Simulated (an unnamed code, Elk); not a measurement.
## Deep levels in YTl

```yaml
crystal:
  lattice:
    - [3.75100, 0.00000, 0.00000]
    - [0.00000, 3.75100, 0.00000]
    - [0.00000, 0.00000, 3.75100]
  atoms:
    - { symbol: Y, position: [0.50000, 0.50000, 0.50000] }
    - { symbol: Tl, position: [0.00000, 0.00000, 0.00000] }
```

Atoms are numbered in the order listed.

Conventional cell: a = 3.751 Å, b = 3.751 Å, c = 3.751 Å, α = 90.00°, β = 90.00°, γ = 90.00°. Around Y (atom 1) lie 8 Tl at 3.25 Å. Around Tl (atom 2) lie 8 Y at 3.25 Å.

The cell is COD entry 1527195, as deposited and not checked against the literature; nothing was relaxed.

Computed with DFT, PBE, all-electron APW+lo, Dirac cores, scalar-relativistic bands (Elk 11.2.3 with local patches).

Settings: a Γ-centred 8×8×8 k mesh, Fermi–Dirac smearing of 0.0272 eV, R·Kmax = 8 on the mean sphere radius, lmax = 10, no spin polarisation; the unnamed code's LAPW agrees with Elk's plain run of this crystal in finding no gap (where the two part, Elk's levels and gaps are left out).

Levels are Kohn–Sham eigenvalues in eV below the Fermi level. Cores are solved by the Dirac equation on point nuclei, without Breit or QED terms; the bands are scalar-relativistic. These are initial-state values: measured binding energies are usually larger (except deep s levels of the heaviest atoms), while splittings and shifts carry over better.

Tl2 (sphere radius 2.80 bohr, 79.85 e inside): 1s 85488.3, 2s 15205.3, 2p1/2 14592.9, 2p3/2 12526.8, 3s 3626.3, 3p1/2 3350.8, 3p3/2 2891.4, 3d3/2 2438.0, 3d5/2 2339.9, 4s 806.61, 4p1/2 687.98, 4p3/2 576.29, 4d3/2 383.03, 4d5/2 362.19, 4f5/2 112.72, 4f7/2 108.11, 5s 126.85

Problem. List the core levels of Y1.

Solution. 1s 16855.5, 2s 2305.1, 2p1/2 2103.7, 2p3/2 2027.0, 3s 363.76, 3p1/2 289.68, 3p3/2 277.68, 3d3/2 147.37, 3d5/2 145.22.

Problem. What are the spin–orbit splittings of the core shells of Y1?

Solution. 2p 76.7 eV, 3p 12.0 eV, 3d 2.2 eV.

Shifts from these values (positive: deeper below the Fermi level) under changes of the run:

```csv
change,Y1 1s (eV),Y1 3d5/2 (eV),Tl2 1s (eV),Tl2 5s (eV)
volume scaled by 1.03,+0.13,+0.13,-0.01,-0.01
volume scaled by 0.9405,-0.28,-0.27,+0.02,+0.04
volume scaled by 0.97,-0.14,-0.14,+0.01,+0.02
functional PBEsol,-11.45,-0.05,-29.54,0.00
volume scaled by 1.06,+0.26,+0.25,-0.01,-0.03
functional revPBE,?,+0.01,?,+0.01
```

Problem. Fill in "Tl2 1s (eV)" for the row "functional revPBE".

Solution. +2.01.

Problem. What belongs in the row "functional revPBE", column "Y1 1s (eV)"?

Solution. +0.94.

Wall time of the runs with 2 atoms in the input: unnamed code, 32 s. They ran on one thread of Arm Neoverse V1 (where recorded). Some hosts were shared, and the unnamed code was a development build.
